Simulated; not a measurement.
# ZnS: N interstitial

Theory: DFT PBE, scalar-relativistic, plane waves, PAW. Settings: 420 eV cutoff, 2×2×2 k-mesh, Gaussian smearing of 0.01 eV, collinear spin in charge 0, -2 alone.

Host crystal, relaxed:

```xyz
2
Lattice="0.0000 2.7212 2.7212 2.7212 0.0000 2.7212 2.7212 2.7212 0.0000" Properties=species:S:1:pos:R:3 pbc="T T T"
Zn    0.0000    0.0000    0.0000
S     1.3606    1.3606    1.3606
```

Supercell of 16 atoms, rows in host cell vectors: 0 -2 2; 0 0 2; -2 0 2. Atoms relax at the host's cell, keeping the symmetry that the supercell leaves at the site. The cell is small, so energies carry finite-size errors of tenths of an eV. The host's Kohn–Sham gap is 2.02 eV. Atoms are taken from and returned to the elements' standard states. Charged cells are corrected for image charges with the computed static dielectric tensor (mean 9.4) and aligned with the host's potential at far atoms (alignment terms reach 0.94 eV; the program doubts the alignment in some charges, where it is up to 0.94 eV). No band-filling term is added, and the Fermi level counts from the host's valence band top.

Defect: N interstitial set at (0.500, 0.500, 0.500) of the host cell. Before relaxation its nearest neighbours are 4 S at 2.36 Å, 6 Zn at 2.72 Å.

```tsv
charge	E_f at the valence band top (eV)	over the neutral state (eV)	moment (μB)	largest move (Å)	atoms near the site
0	6.81	0.00	0.50	0.04	4 S at 2.40 Å, 6 Zn at 2.72 Å
-1	8.78	1.97	0.00	0.13	4 S at 2.49 Å, 6 Zn at 2.61 Å
-2	11.29	4.48	0.25	0.20	6 Zn at 2.52 Å, 4 S at 2.54 Å
```

Among the charges computed the stable one is 0 at the valence band top, changing to -1 at 1.97 eV. In charge -2 the extra carrier would gain by moving to a band edge of the host, so it isn't bound in the gap. In charge 0, -1, -2 the cell has partly filled bands: a level of the defect may be part filled, the carrier may sit in the host's bands, or levels may cross between the k points, so transitions that involve it are doubtful. Without the alignment that the program doubts, the level (0/-1) would lie at 2.30 eV, outside the gap, so these runs don't decide whether the defect changes charge there. Other sites of the defect weren't tried. Fractional moments come from partly filled bands of the small cell.

Time and hardware: 7 of the runs behind this (inputs of 2 to 32 atoms) took 2.5 to 33 s of wall time each (median 22 s), on 1 to 10 threads of Arm Neoverse V1 or Intel Xeon Platinum 8259CL (Skylake/Cascade Lake), where recorded. Among them: PBE single point (16 atoms), 2.5 s on 4 threads; PBE relaxation (3 runs, 17 atoms), 22 to 33 s each on 4 threads. Launch command of the longest: `dft run input.yaml --threads 4 --pin off --max-ram 8192MiB --backend cpu --events-out ev --progress --plain --runs-dir out`. The times give a sense of scale, and aren't a controlled comparison. Some machines were shared with other jobs. The program was a development build.
